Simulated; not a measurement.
Input for the program (plane-wave DFT, PAW):

```yaml
crystal:
  lattice:
    - [1.9458806156, 1.0948946968, 5.3132499345]
    - [-1.3669851633, 1.1889999441, 5.1198167439]
    - [0.3709452609, -1.5495094629, 5.0870139614]
  atoms:
    - { symbol: Hf, position: [-0.0230827581, 0.0054232081, 0.0152016642] }
    - { symbol: Nb, position: [0.5076210105, 0.4768755114, 0.5096553396] }
    - { symbol: C, position: [0.2653492839, 0.2503611632, 0.2362253165] }
    - { symbol: C, position: [0.7501106729, 0.7673383264, 0.7389212614] }
basis:
  ecutwfc: 420
kpoints:
  mp_grid: { grid: [14, 14, 14] }
hamiltonian:
  xc: pbe
scf:
  occupations: { method: gaussian, width: 0.1 }
output:
  forces: true
  stress: true
  eigenvalues: true
```

It can be run as
```bash
dft run input.yaml --threads 1 --pin off --backend cpu --events-out ev --progress --plain --runs-dir out  # memory cap (--max-ram) not shown
```

Method: DFT PBE, scalar-relativistic, plane waves, PAW.

From the run's log, abridged:

```
Pseudopotentials: kind: paw
Pseudopotential: Hf, paw, valence charge 26, recommended cutoff 420 eV (normal)
Pseudopotential: Nb, paw, valence charge 13, recommended cutoff 420 eV (normal)
Pseudopotential: C, paw, valence charge 4, recommended cutoff 420 eV (normal)
Functional definition: PBE
Crystal: 4 atoms, lattice volume = 45.811 Å³
Basis set: ecut = 420 eV, 893 PW (Γ), FFT grids on a1−a3, a2−a3, a3, exchange–correlation on 48×48×72 points (8 copies of the dense FFT grid, shifted against one another)
Bands: 29, of which v1, the nominal top of the filled ones, is band 24 counted from 1 (23 counted from 0)
Symmetry: 1 space group operations
Space group: P1 (ITA 1), of the structure as read, at distance tolerance 3.6e-5 Å
k-points: 1376 of 2744 (time reversal used)
Initial density: superposition of atomic densities (neutral atoms: chi_scale 0, normalization atom), corrected by the library's trained network
Initial wavefunctions: pseudopotential atomic-orbital guess
Functional: x = pbe(κ = 0.804, μ = 0.21951497), c = pbe(β = 0.06672455)
SCF iter   1: F=—  HF=-20777.260241 eV  |F-HF|=—  |Δ(HF+E_count)|=         —  Δρ=3.68e-3  dr2=4.47e-3  ethr=1.77e-3  ⟨swp⟩=5.2  Hψ=143756  notcnv=0
the mixing steps aren't corrected for partly filled atomic shells, since the memory limit or a GPU had no room for it. The iterations and, of several solutions, the one reached can differ
SCF iter   2: F=—  HF=-20777.260716 eV  |F-HF|=—  |Δ(HF+E_count)|=   4.75e-4  Δρ=2.04e-3  dr2=1.27e-3  ethr=9.51e-6  ⟨swp⟩=2.2  Hψ=68537  notcnv=0
SCF iter   3: F=—  HF=-20777.260667 eV  |F-HF|=—  |Δ(HF+E_count)|=   4.92e-5  Δρ=5.54e-4  dr2=1.24e-4  ethr=2.71e-6  ⟨swp⟩=2.1  Hψ=60097  notcnv=0
SCF iter   4: F=—  HF=-20777.260563 eV  |F-HF|=—  |Δ(HF+E_count)|=   1.04e-4  Δρ=2.46e-4  dr2=2.81e-5  ethr=2.64e-7  ⟨swp⟩=2.0  Hψ=70851  notcnv=0
SCF iter   5: F=—  HF=-20777.260577 eV  |F-HF|=—  |Δ(HF+E_count)|=   1.42e-5  Δρ=8.70e-5  dr2=3.75e-6  ethr=5.99e-8  ⟨swp⟩=2.0  Hψ=58668  notcnv=0
SCF iter   6: F=—  HF=-20777.260576 eV  |F-HF|=—  |Δ(HF+E_count)|=   6.51e-7  Δρ=2.72e-5  dr2=3.28e-7  ethr=7.97e-9  ⟨swp⟩=2.9  Hψ=60381  notcnv=0
SCF iter   7: F=-20777.260576 eV  HF=-20777.260576 eV  |F-HF|=2.84e-8  |Δ(HF+E_count)|=   4.00e-9  Δρ=7.25e-6  dr2=3.69e-8  ethr=2.13e-10  ⟨swp⟩=7.3  Hψ=163321  notcnv=0
SCF 1 converged in 7 iterations: F = -20777.260576 eV  dr2 = 3.69e-8
SCF converged after 7 iterations
Free energy (F): -20777.260576 eV
Harris-Foulkes:  -20777.260576 eV  (|F-HF|=2.84e-8)
Internal energy: -20777.253864 eV  (E = F + TS)
E sigma→0 (E₀):  -20777.257220 eV
Entropy (-TS):   -0.006713 eV (-1.678 meV/atom)
Fermi energy:    20.465219 eV
--- Per-component energies (eV) ---
  E_band       = 108.235491
  E_kinetic    = 1005.343930
  E_local      = -6193.539536  (includes V_loc(G=0)·N_el)
  E_nonlocal   = -1071.366760
  E_hartree    = 2836.653077
  E_xc         = -576.781922
  E_vxc        = -605.152413  (∫ρ·V_xc dr)
  E_paw        = -10200.053732  (= ΣΔE_a)
  E_vpaw       = 1299.642580  (= ΣTr[D̂ρ^β])
  E_aug_tail   = 0.000017  (compensation charges beyond the density's cutoff)
  E_ewald      = -6577.508938
  E_smearing   = -0.006713  (= −TS)
--- Forces (eV/Å), atoms counted from 1 ---
  atom   1  Hf     0.27732499     1.38485625    -0.81283307
  atom   2  Nb    -0.72599554     0.78291075     0.91855113
  atom   3  C     -0.18973911    -0.78592269    -0.52490480
  atom   4  C      0.63840254    -1.38183348     0.41944441
--- Stress (GPa, compression-positive) ---
       -2.591757       8.569802     -23.071809
        8.569801      33.280649     -27.698034
      -23.071809     -27.698034      26.932788
  P = ⅓ Tr σ = 19.2072 GPa (192.072 kbar)
--- Band table (eV; the first three rows and the last of 1376) ---
  k-point 0: bands = ["-40.9516", "-34.9516", "-11.3499", "-10.8746", "-10.7824", "-9.7355", "-9.5034", "-9.4311", "7.1917", "8.9957", "9.0956", "9.1169", "9.1214", "9.1529", "9.1701", "9.2078", "11.3832", "13.2938", "15.3659", "16.4170", "19.0142", "19.4476", "20.1224", "20.5722", "21.2852", "21.4366", "21.5572", "22.8274", "23.6779"]
  k-point 1: bands = ["-40.9492", "-34.9480", "-11.3361", "-10.8832", "-10.8144", "-9.7372", "-9.5137", "-9.4724", "7.3424", "8.9962", "9.0971", "9.1192", "9.1224", "9.1524", "9.1679", "9.2039", "11.1554", "13.4834", "15.5831", "16.5244", "18.6602", "19.0344", "19.9464", "20.6507", "20.9984", "21.3473", "22.0020", "23.2433", "23.8187"]
  k-point 2: bands = ["-40.9424", "-34.9379", "-11.2974", "-10.9212", "-10.8892", "-9.7420", "-9.5880", "-9.5409", "7.7680", "8.9975", "9.1012", "9.1259", "9.1279", "9.1504", "9.1645", "9.1937", "10.6930", "13.9230", "16.0734", "16.7932", "17.9057", "18.2790", "19.0429", "20.4869", "21.2599", "21.7502", "22.5757", "23.2904", "23.9451"]
  k-point 1375: bands = ["-40.9514", "-34.9524", "-11.1803", "-10.8725", "-10.7800", "-9.9361", "-9.5211", "-9.4328", "8.5694", "8.6758", "9.0925", "9.1156", "9.1183", "9.1449", "9.1695", "9.2070", "9.3190", "16.1527", "16.3218", "16.8057", "17.2297", "17.4930", "18.1923", "20.4205", "21.3580", "22.0118", "22.3834", "22.8548", "23.4777"]
```

The calculation finished and met its thresholds.

Spin–orbit coupling is left out, which can shift energies with elements as heavy as these.

The PBE single point behind this (4 atoms in its input) took 4.1 min of wall time on one thread (processor not recorded). The program was a development build.
